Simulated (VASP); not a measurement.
## NbRu: equation of state with PBE

Crystal: NbRu.

```xyz
2
Lattice="3.0000 0.0000 0.0000 0.0000 3.0000 0.0000 0.0000 0.0000 3.3800" Properties=species:S:1:pos:R:3 pbc="T T T"
Ru    1.5000    1.5000    1.6900
Nb    0.0000    0.0000    0.0000
```

| Quantity | Value |
| --- | --- |
| Program | VASP 6.6.1 |
| Task | equation of state |
| Functional | PBE |
| Potentials or basis | VASP PAW PBE potentials, release 64 (Ru_pv, Nb_sv) |
| Cutoff | 520 eV |
| k mesh | 9 × 9 × 8 |
| Occupations | fermi-dirac, width 0.05 eV |
| Spin | no spin polarisation |

```
Equilibrium volume                        : 15.98 Å³/atom
Bulk modulus at fixed shape and positions : 234 GPa
Pressure derivative of the bulk modulus   : 4.2
```

Energy against volume, from the lowest point:
```csv
volume (Å³/atom),energy (meV/atom)
14.297,155.92
14.602,100.54
14.906,58.51
15.210,28.56
15.514,9.48
15.818,0.28
16.123,0.00
```

All runs of the series together: 3.5 min on 1 thread of Intel(R) Xeon(R) Platinum 8559C (Emerald Rapids), on a shared host.

Caveat: the cell was scaled at fixed shape and fractional positions, which overstates the stiffness of a crystal with free parameters, most of all of layers and chains.
